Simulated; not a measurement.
# NiCl2: the cost of one run

Computed with an electronic-structure code (DFT PBE, PAW, plane waves, scalar-relativistic, unless a step's input says otherwise).

## 1. The system as given

The structure is monoclinic, space group C2/m (No. 12). The conventional cell has a = 6.081 Å, b = 3.544 Å, c = 6.130 Å, α = 90.00°, β = 109.40°, γ = 90.00°. Around Ni (site symmetry 2/m) lie 6 Cl at 2.49 to 2.50 Å. Cl (site symmetry m) has 3 Ni at 2.49 to 2.50 Å as nearest neighbours.

Cell or atoms stand a little off a more symmetric structure (R-3m at a tolerance of 0.3 Å), so results at this geometry aren't those of that ideal crystal.

Coordinates:

```cif
data_structure
_symmetry_space_group_name_H-M 'C2/m'
_symmetry_Int_Tables_number 12
_cell_length_a 6.0807
_cell_length_b 3.5435
_cell_length_c 6.1300
_cell_angle_alpha 90.000
_cell_angle_beta 109.403
_cell_angle_gamma 90.000
_cell_volume 124.58
loop_
_atom_site_label
_atom_site_type_symbol
_atom_site_symmetry_multiplicity
_atom_site_Wyckoff_symbol
_atom_site_fract_x
_atom_site_fract_y
_atom_site_fract_z
_atom_site_occupancy
Ni1 Ni 2 a 0.00000 0.00000 0.00000 1
Cl1 Cl 4 i 0.75000 0.50000 0.75000 1
```

Labels such as Cl6 number the atoms in the order of the input file.

The first starts: parallel moments, plain SCF; opposed moments +-, plain SCF; no spin polarisation; spin on, no moments given (the program may seed its own), plain SCF. Further starts follow from what these give.

“Plain SCF” means no search for lower states. 

Site moments are integrals over atomic spheres and don't add up to the total.

## 2. Parallel moments, plain SCF

The input, input.yaml:

```yaml
crystal:
  lattice:
    - [6.08072356, -3.54352883, 0.0]
    - [3.04036178, 1.77176442, 0.0]
    - [-2.03642156, 0.0, 5.78185684]
  atoms:
    - { symbol: Ni, position: [0.0, 0.0, 0.0], spin: 2.0 }
    - { symbol: Ni, position: [0.5, 0.0, 0.0], spin: 2.0 }
    - { symbol: Cl, position: [0.125, 0.25, 0.75] }
    - { symbol: Cl, position: [0.625, 0.25, 0.75] }
    - { symbol: Cl, position: [0.375, 0.75, 0.25] }
    - { symbol: Cl, position: [0.875, 0.75, 0.25] }
magnetization:
  spin_polarized: true
hamiltonian:
  xc: pbe
  pseudopotentials: { kind: paw }
basis:
  ecutwfc: 420
kpoints:
  mp_grid: { grid: [4, 7, 4] }
scf:
  occupations: { method: fermi_dirac, width: 0.1 }
  lower_state_search: "off"
output:
  forces: true
  stress: true
```

Q: Estimate wall time and peak memory on 2 threads of an Arm CPU, shared host.

About 23 s, with a peak of 0.64 GiB.
